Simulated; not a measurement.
# SiC (Moissanite 3C) (F-43m): settings compared, part 2 of 2

## 5. Band structure, RPBE

File run.py:

```python
import json

import ase.io
import numpy as np
import spglib

import dft as az

atoms = ase.io.read("SiC.cif")
cell, frac, numbers = spglib.find_primitive((atoms.cell[:], atoms.get_scaled_positions(), atoms.numbers), symprec=1e-5)
atoms = ase.Atoms(numbers, cell=cell, scaled_positions=frac, pbc=True)

calculation = (
    az.Crystal.from_ase(atoms)
    .calculation()
    .kpoints(10, 10, 10)
    .functional("rpbe")
    .pseudopotentials(kind="nc", source="spms")
    .scf(extra_bands=6)
    .occupations(method="fixed")
    .band_structure(path=(((0.0, 0.0, 0.0), (0.5, 0.0, 0.5), (0.5, 0.25, 0.75), (0.375, 0.375, 0.75), (0.0, 0.0,
        0.0), (0.5, 0.5, 0.5), (0.625, 0.25, 0.625), (0.5, 0.25, 0.75), (0.5, 0.5, 0.5), (0.375, 0.375, 0.75)),
        ((0.625, 0.25, 0.625), (0.5, 0.0, 0.5))), intervals=14)
    .forces()
    .stress()
    .band_table(publish=True)
)
outcome = calculation.run(threads=2, events_out="events.jsonl")

report = outcome.report
for line in open("events.jsonl"):
    event = json.loads(line)
    if event["event"] == "scf_iter":
        d = event["data"]
        print(f"SCF {d['iter']:3d}  HF = {d['harris_foulkes_ev']:.6f} eV  dr2 = {d['dr2_ev']:.2e} eV")
    elif event["event"] in ("relax_step", "md_step"):
        d = event["data"]
        print(f"{event['event']} {d['step']:3d}  E = {d['lagrangian_ev']:.6f} eV")
np.set_printoptions(precision=5, suppress=True, linewidth=110)
print("converged:", report["converged"], "after", report["n_iterations"], "iterations")
print(f"free energy {report['free_energy_ev']:.6f} eV, Fermi level {report['fermi_energy_ev']:.4f} eV")
for key in ("band_edges_ev", "magnetization_mub", "site_moments_mub", "site_moments_nc_mub", "forces_ev_ang",
                "stress_gpa"):
    if report.get(key) is not None:
        print(key, np.array(report[key]), sep="\n")
```

File SiC.cif:

```cif
data_SiC
_cell_length_a 4.35800000
_cell_length_b 4.35800000
_cell_length_c 4.35800000
_cell_angle_alpha 90.00000000
_cell_angle_beta 90.00000000
_cell_angle_gamma 90.00000000
_space_group_name_H-M_alt 'F-43m'
_space_group_name_Hall 'F -4 2 3'
_space_group_IT_number 216
loop_
_space_group_symop_operation_xyz
'x,y,z'
'y,-x,-z'
'-x,-y,z'
'-y,x,-z'
'x,-y,-z'
'y,x,z'
'-x,y,-z'
'-y,-x,z'
'z,x,y'
'-z,y,-x'
'z,-x,-y'
'-z,-y,x'
'-z,x,-y'
'z,y,x'
'-z,-x,y'
'z,-y,-x'
'y,z,x'
'-x,-z,y'
'-y,z,-x'
'x,-z,-y'
'-y,-z,x'
'x,z,y'
'y,-z,-x'
'-x,z,-y'
'x,y+1/2,z+1/2'
'y,-x+1/2,-z+1/2'
'-x,-y+1/2,z+1/2'
'-y,x+1/2,-z+1/2'
'x,-y+1/2,-z+1/2'
'y,x+1/2,z+1/2'
'-x,y+1/2,-z+1/2'
'-y,-x+1/2,z+1/2'
'z,x+1/2,y+1/2'
'-z,y+1/2,-x+1/2'
'z,-x+1/2,-y+1/2'
'-z,-y+1/2,x+1/2'
'-z,x+1/2,-y+1/2'
'z,y+1/2,x+1/2'
'-z,-x+1/2,y+1/2'
'z,-y+1/2,-x+1/2'
'y,z+1/2,x+1/2'
'-x,-z+1/2,y+1/2'
'-y,z+1/2,-x+1/2'
'x,-z+1/2,-y+1/2'
'-y,-z+1/2,x+1/2'
'x,z+1/2,y+1/2'
'y,-z+1/2,-x+1/2'
'-x,z+1/2,-y+1/2'
'x+1/2,y,z+1/2'
'y+1/2,-x,-z+1/2'
'-x+1/2,-y,z+1/2'
'-y+1/2,x,-z+1/2'
'x+1/2,-y,-z+1/2'
'y+1/2,x,z+1/2'
'-x+1/2,y,-z+1/2'
'-y+1/2,-x,z+1/2'
'z+1/2,x,y+1/2'
'-z+1/2,y,-x+1/2'
'z+1/2,-x,-y+1/2'
'-z+1/2,-y,x+1/2'
'-z+1/2,x,-y+1/2'
'z+1/2,y,x+1/2'
'-z+1/2,-x,y+1/2'
'z+1/2,-y,-x+1/2'
'y+1/2,z,x+1/2'
'-x+1/2,-z,y+1/2'
'-y+1/2,z,-x+1/2'
'x+1/2,-z,-y+1/2'
'-y+1/2,-z,x+1/2'
'x+1/2,z,y+1/2'
'y+1/2,-z,-x+1/2'
'-x+1/2,z,-y+1/2'
'x+1/2,y+1/2,z'
'y+1/2,-x+1/2,-z'
'-x+1/2,-y+1/2,z'
'-y+1/2,x+1/2,-z'
'x+1/2,-y+1/2,-z'
'y+1/2,x+1/2,z'
'-x+1/2,y+1/2,-z'
'-y+1/2,-x+1/2,z'
'z+1/2,x+1/2,y'
'-z+1/2,y+1/2,-x'
'z+1/2,-x+1/2,-y'
'-z+1/2,-y+1/2,x'
'-z+1/2,x+1/2,-y'
'z+1/2,y+1/2,x'
'-z+1/2,-x+1/2,y'
'z+1/2,-y+1/2,-x'
'y+1/2,z+1/2,x'
'-x+1/2,-z+1/2,y'
'-y+1/2,z+1/2,-x'
'x+1/2,-z+1/2,-y'
'-y+1/2,-z+1/2,x'
'x+1/2,z+1/2,y'
'y+1/2,-z+1/2,-x'
'-x+1/2,z+1/2,-y'
loop_
_atom_site_label
_atom_site_type_symbol
_atom_site_symmetry_multiplicity
_atom_site_Wyckoff_symbol
_atom_site_fract_x
_atom_site_fract_y
_atom_site_fract_z
_atom_site_occupancy
Si1 Si 4 a 0.0000000000 0.0000000000 0.0000000000 1
C1 C 4 c 0.2500000000 0.2500000000 0.2500000000 1
```

Potentials or basis: SPMS NC.

Launch:

```sh
python run.py
```

Log:

```text
DeckWarning: basis.ecutwfc = 1034.032677347544 eV, auto-derived from the records' recommended cutoffs: set by C (normal level)
PlacementWarning: RAYON_NUM_THREADS=2 ignored (pool sized by the plan → 2); use plan(threads=…)
SCF   1  HF = -280.732115 eV  dr2 = 5.00e+00 eV
SCF   2  HF = -279.273324 eV  dr2 = 2.98e-01 eV
SCF   3  HF = -279.210575 eV  dr2 = 4.11e-02 eV
SCF   4  HF = -279.211853 eV  dr2 = 2.60e-04 eV
SCF   5  HF = -279.212027 eV  dr2 = 4.70e-06 eV
SCF   6  HF = -279.212038 eV  dr2 = 3.25e-07 eV
SCF   7  HF = -279.212038 eV  dr2 = 7.67e-09 eV
converged: True after 7 iterations
free energy -279.212038 eV, Fermi level 9.5111 eV
band_edges_ev
[ 9.51114 10.92592]
magnetization_mub
0.0
forces_ev_ang
[[ 0. -0. -0.]
 [-0.  0.  0.]]
stress_gpa
[[ 4.2063 -0.     -0.    ]
 [ 0.      4.2063  0.    ]
 [-0.      0.      4.2063]]
```

bands.tsv:

```text
# k_distance	band_0	band_1	band_2	band_3	band_4	band_5	band_6	band_7	band_8	band_9
# fermi_ev = 9.511137
# lock_threshold_ev = 1e-6
# [0, 0, 0] at k_distance = 0.000000
# [0.5, 0, 0.5] at k_distance = 1.441759
# [0.5, 0.25, 0.75] at k_distance = 2.162638
# [0.375, 0.375, 0.75] at k_distance = 2.672377
# [0, 0, 0] at k_distance = 4.201593
# [0.5, 0.5, 0.5] at k_distance = 5.450193
# [0.625, 0.25, 0.625] at k_distance = 6.333087
# [0.5, 0.25, 0.75] at k_distance = 6.842825
[... 137 lines left out ...]
8.745196	-10.390985	-7.268836	-5.516250	-2.593691	3.163318	7.819181	11.854639	12.474424	13.065593	15.990658
8.781606	-10.356163	-7.321420	-5.395950	-2.671983	3.018816	7.441213	12.085288	12.653451	13.207370	16.316456
8.818016	-10.334209	-7.375851	-5.244795	-2.745392	2.875929	7.060663	12.313384	12.825478	13.367236	16.647827
8.854426	-10.322746	-7.430932	-5.067657	-2.813703	2.733665	6.685542	12.537046	12.990090	13.537824	16.983870
8.890836	-10.319455	-7.485294	-4.870064	-2.876768	2.590915	6.322611	12.754119	13.146526	13.712739	17.323488
8.927246	-10.322166	-7.537578	-4.657400	-2.934286	2.446740	5.978326	12.962548	13.294492	13.887320	17.665301
8.963656	-10.328990	-7.586685	-4.435484	-2.986156	2.300468	5.658302	13.159788	13.432730	14.056823	18.007524
9.000066	-10.338309	-7.631700	-4.210336	-3.032258	2.152193	5.367695	13.343171	13.559917	14.217241	18.347766
9.036476	-10.348767	-7.671885	-3.988402	-3.072417	2.003322	5.110945	13.510059	13.674761	14.365079	18.682713
9.072885	-10.359281	-7.706707	-3.777126	-3.106601	1.857052	4.891384	13.657491	13.775273	14.496621	19.007562
9.109295	-10.368970	-7.735708	-3.584629	-3.134664	1.718925	4.711239	13.782842	13.860146	14.609024	19.315066
9.145705	-10.377164	-7.758579	-3.420111	-3.156575	1.596677	4.571490	13.883442	13.927776	14.699429	19.593867
9.182115	-10.383356	-7.775066	-3.293088	-3.172253	1.499531	4.472213	13.957110	13.977101	14.765806	19.826070
9.218525	-10.387206	-7.785018	-3.212495	-3.181697	1.436613	4.412971	14.002002	14.007082	14.806341	19.985561
9.254935	-10.388512	-7.788346	-3.184840	-3.184840	1.414784	4.393290	14.017112	14.017112	14.819974	20.043363
```

engine_input.yaml:

```text
crystal:
  lattice:
    - [0.0, 2.179, 2.179]
    - [2.179, 0.0, 2.179]
    - [2.179, 2.179, 0.0]
  atoms:
    - { symbol: Si, position: [0.0, 0.0, 0.0] }
    - { symbol: C, position: [0.25, 0.25, 0.25] }
kpoints:
  mp_grid:
    grid: [10, 10, 10]
  band_path:
    path:
      - [[0.0, 0.0, 0.0], [0.5, 0.0, 0.5], [0.5, 0.25, 0.75], [0.375, 0.375, 0.75], [0.0, 0.0, 0.0], [0.5, 0.5, 0.5], [0.625, 0.25, 0.625], [0.5, 0.25, 0.75], [0.5, 0.5, 0.5], [0.375, 0.375, 0.75]]
      - [[0.625, 0.25, 0.625], [0.5, 0.0, 0.5]]
    npoints: 14
hamiltonian:
  xc: rpbe
  pseudopotentials:
    kind: nc
    source: spms
scf:
  n_extra_bands: 6
  occupations:
    method: fixed
output:
  forces: true
  stress: true
  eigenvalues: true
```

Run time: 5.8 s. Hardware: 2 threads of Arm Neoverse V1, shared host; peak memory 0.43 GiB.

What came out:

| Property | Result |
| --- | --- |
| Free energy | -279.2120 eV |
| Pressure | 4.2 GPa |
| Band gap on the k mesh | 1.41 eV, indirect (least direct gap 4.60 eV) |
| Band gap along the path | 1.41 eV, indirect (least direct gap 4.60 eV) |

Levels at the corners of the path, in eV from the valence-band top:
| point | band 1 | band 2 | band 3 | band 4 | band 5 | band 6 | band 7 | band 8 |
| --- | --- | --- | --- | --- | --- | --- | --- | --- |
| Γ | -15.39 | 0.00 | 0.00 | 0.00 | 6.26 | 7.32 | 7.32 | 7.32 |
| X | -10.39 | -7.79 | -3.18 | -3.18 | 1.41 | 4.39 | 14.02 | 14.02 |
| W | -10.16 | -7.02 | -4.96 | -4.67 | 5.25 | 9.46 | 9.46 | 9.87 |
| K | -10.39 | -7.27 | -5.52 | -2.59 | 3.16 | 7.82 | 11.85 | 12.47 |
| Γ | -15.39 | 0.00 | 0.00 | 0.00 | 6.26 | 7.32 | 7.32 | 7.32 |
| L | -11.84 | -8.52 | -1.05 | -1.05 | 5.47 | 7.26 | 7.26 | 10.12 |
| U | -10.39 | -7.27 | -5.52 | -2.59 | 3.16 | 7.82 | 11.85 | 12.47 |
| W | -10.16 | -7.02 | -4.96 | -4.67 | 5.25 | 9.46 | 9.46 | 9.87 |
| L | -11.84 | -8.52 | -1.05 | -1.05 | 5.47 | 7.26 | 7.26 | 10.12 |
| K | -10.39 | -7.27 | -5.52 | -2.59 | 3.16 | 7.82 | 11.85 | 12.47 |
| U | -10.39 | -7.27 | -5.52 | -2.59 | 3.16 | 7.82 | 11.85 | 12.47 |
| X | -10.39 | -7.79 | -3.18 | -3.18 | 1.41 | 4.39 | 14.02 | 14.02 |

Caveat: the potentials were made for another functional, which shifts forces and pressure.

## 6. Band structure, B3LYP

Changes to run.py since step 5:

```diff
@@ -15,10 +15,11 @@
     .calculation()
-    .kpoints(10, 10, 10)
-    .functional("rpbe")
-    .pseudopotentials(kind="nc", source="spms")
+    .basis(cutoff=600.0)
+    .kpoints(6, 6, 6)
+    .functional("b3lyp")
+    .pseudopotentials(kind="paw", core="large")
     .scf(extra_bands=6)
-    .occupations(method="fixed")
+    .occupations(method="fermi_dirac", width=0.025)
     .band_structure(path=(((0.0, 0.0, 0.0), (0.5, 0.0, 0.5), (0.5, 0.25, 0.75), (0.375, 0.375, 0.75), (0.0, 0.0,
         0.0), (0.5, 0.5, 0.5), (0.625, 0.25, 0.625), (0.5, 0.25, 0.75), (0.5, 0.5, 0.5), (0.375, 0.375, 0.75)),
-        ((0.625, 0.25, 0.625), (0.5, 0.0, 0.5))), intervals=14)
+        ((0.625, 0.25, 0.625), (0.5, 0.0, 0.5))), intervals=4)
     .forces()
```

SiC.cif is that of step 5.

Potentials or basis: built-in PAW large core.

Launch:

```sh
python run.py
```

Log:

```text
DeckWarning: of Si the run reads no dataset of the core that `hamiltonian.pseudopotentials.core` asks for: this build lists none beside the file that it uses, or the input names that file
DeckWarning: output.stress: scf.convergence.dr2_threshold = 1e-7 eV (the SCF's general default) is looser than the 2e-10 eV advised for a printed stress (1e-10 eV for each atom of the cell: 2). What an SCF threshold leaves in a stress goes as its square root, and in the free energy as the threshold itself, and one threshold admits the most on a small cell: of the crystals measured, under no hybrid functional and no lock of the mo [...]
DeckWarning: output.stress: scf.exx.energy_threshold = 1e-6 eV is looser than the 2e-8 eV advised for a stress under a hybrid functional (1e-8 eV for each atom of the cell: 2). Every SCF of the exchange loop can meet its threshold on dr2 while the loop round them stops early: no threshold on dr2 bounds what that leaves in the stress. Set scf.exx.energy_threshold to 2e-8 eV or tighter. The threshold is the loop's pass mark: a loop [...]
PlacementWarning: RAYON_NUM_THREADS=2 ignored (pool sized by the plan → 2); use plan(threads=…)
SCF   1  HF = -891.360055 eV  dr2 = 4.36e-02 eV
SCF   2  HF = -891.346187 eV  dr2 = 2.76e-03 eV
SCF   3  HF = -891.345273 eV  dr2 = 3.01e-04 eV
SCF   4  HF = -891.345185 eV  dr2 = 7.31e-06 eV
SCF   1  HF = -892.476821 eV  dr2 = 2.63e-03 eV
SCF   2  HF = -892.475992 eV  dr2 = 6.08e-04 eV
SCF   3  HF = -892.477690 eV  dr2 = 3.83e-05 eV
SCF   4  HF = -892.477683 eV  dr2 = 2.27e-06 eV
SCF   5  HF = -892.477699 eV  dr2 = 4.35e-07 eV
SCF   1  HF = -892.477694 eV  dr2 = 1.21e-08 eV
SCF   2  HF = -892.477694 eV  dr2 = 1.88e-09 eV
converged: True after 11 iterations
free energy -892.477694 eV, Fermi level 10.3671 eV
band_edges_ev
[ 8.87375 11.86056]
magnetization_mub
0.0
forces_ev_ang
[[ 0. -0.  0.]
 [-0.  0.  0.]]
stress_gpa
[[ 2.62828 -0.       0.     ]
 [ 0.       2.62828  0.     ]
 [-0.       0.       2.62828]]
```

Wall time 1.8 min (2 threads of Arm Neoverse V1, shared host); peak memory 0.94 GiB.

What came out:

```
Free energy             : -892.4777 eV
Pressure                : 2.6 GPa
Band gap on the k mesh  : 2.99 eV, indirect (least direct gap 6.36 eV)
Band gap along the path : 2.99 eV, indirect (least direct gap 6.36 eV)
```

Levels at the corners of the path, in eV from the valence-band top:
| point | band 2 | band 3 | band 4 | band 5 | band 6 | band 7 |
| --- | --- | --- | --- | --- | --- | --- |
| Γ | 0.00 | 0.00 | 0.00 | 8.07 | 9.03 | 9.03 |
| X | -8.34 | -3.38 | -3.38 | 2.99 | 5.97 | 16.20 |
| W | -7.53 | -5.24 | -4.85 | 6.95 | 11.34 | 11.39 |
| K | -7.78 | -5.79 | -2.75 | 4.78 | 9.58 | 13.89 |
| Γ | 0.00 | 0.00 | 0.00 | 8.07 | 9.03 | 9.03 |
| L | -9.06 | -1.13 | -1.13 | 7.12 | 9.01 | 9.01 |
| U | -7.78 | -5.79 | -2.75 | 4.78 | 9.58 | 13.89 |
| W | -7.53 | -5.24 | -4.85 | 6.95 | 11.34 | 11.39 |
| L | -9.06 | -1.13 | -1.13 | 7.12 | 9.01 | 9.01 |
| K | -7.78 | -5.79 | -2.75 | 4.78 | 9.58 | 13.89 |
| U | -7.78 | -5.79 | -2.75 | 4.78 | 9.58 | 13.89 |
| X | -8.34 | -3.38 | -3.38 | 2.99 | 5.97 | 16.20 |

Caveat: the potentials were made for another functional, which shifts forces and pressure; the thresholds are loose for stress.

## 7. Summary

| task | level | potentials or basis | cell | k mesh | cutoff (eV) | smearing | driver | points for each segment of the path | other keys | gap on the mesh (eV) | pressure (GPa) |
| --- | --- | --- | --- | --- | --- | --- | --- | --- | --- | --- | --- |
| projected density of states | RPBE+d4 | built-in PAW | cell strained at random at fixed volume | 8 × 8 × 8 | 420 | fixed | chain | - | hamiltonian.dispersion = d4 | 1.23 | -3.5 |
| projected density of states | PBEsol+D3(BJ) | PseudoDojo PBEsol | as given | 10 × 10 × 10 | 1116 | gaussian 0.05 eV | chain | - | - | 1.24 | -3.9 |
| projected density of states | PBEsol+D3(BJ) | PseudoDojo standard (PBEsol files) | as given | 10 × 10 × 10 | 1116 | gaussian 0.05 eV | - | - | - | 1.24 | -3.9 |
| band structure | RPBE | SPMS NC | as given | 10 × 10 × 10 | 1034 | fixed | chain | 14 | - | 1.41 | 4.2 |
| band structure | B3LYP | built-in PAW large core | as given | 6 × 6 × 6 | 600 | fermi-dirac 0.025 eV | chain | 4 | basis.ecutwfc = 600 eV | 2.99 | 2.6 |

Alike in all rows: no spin polarisation.

Caveats: the potentials were made for another functional, which shifts forces and pressure (some runs); the thresholds are loose for stress (some runs).

Absolute energies hang on the potentials; compare differences alone.

## 8. Comparison with measurements

Step 3. A measured gap of SiC is 2.4 eV (indirect; quoted in “Insight into the structural, elastic and electronic properties of a new orthorhombic 6O-SiC polytype”, 2020, pmc:7200658); the calculated 1.24 eV misses it by -1.16 eV. The value is that of PBEsol+D3(BJ) on a finite k mesh, which can miss the band edges, without temperature or zero-point motion. Semilocal functionals fall short of measured gaps as a rule.

Step 4. Against the measured gap of SiC, 2.4 eV (indirect; quoted in “Insight into the structural, elastic and electronic properties of a new orthorhombic 6O-SiC polytype”, 2020, pmc:7200658), the calculated 1.24 eV is off by -1.16 eV. The value is that of PBEsol+D3(BJ) on a finite k mesh, which can miss the band edges, without temperature or zero-point motion. Semilocal functionals fall short of measured gaps as a rule.

Step 5. Against the measured gap of SiC, 2.4 eV (indirect; quoted in “Insight into the structural, elastic and electronic properties of a new orthorhombic 6O-SiC polytype”, 2020, pmc:7200658), the calculated 1.41 eV is off by -0.99 eV. The value is that of RPBE, without temperature or zero-point motion. Semilocal functionals fall short of measured gaps as a rule.
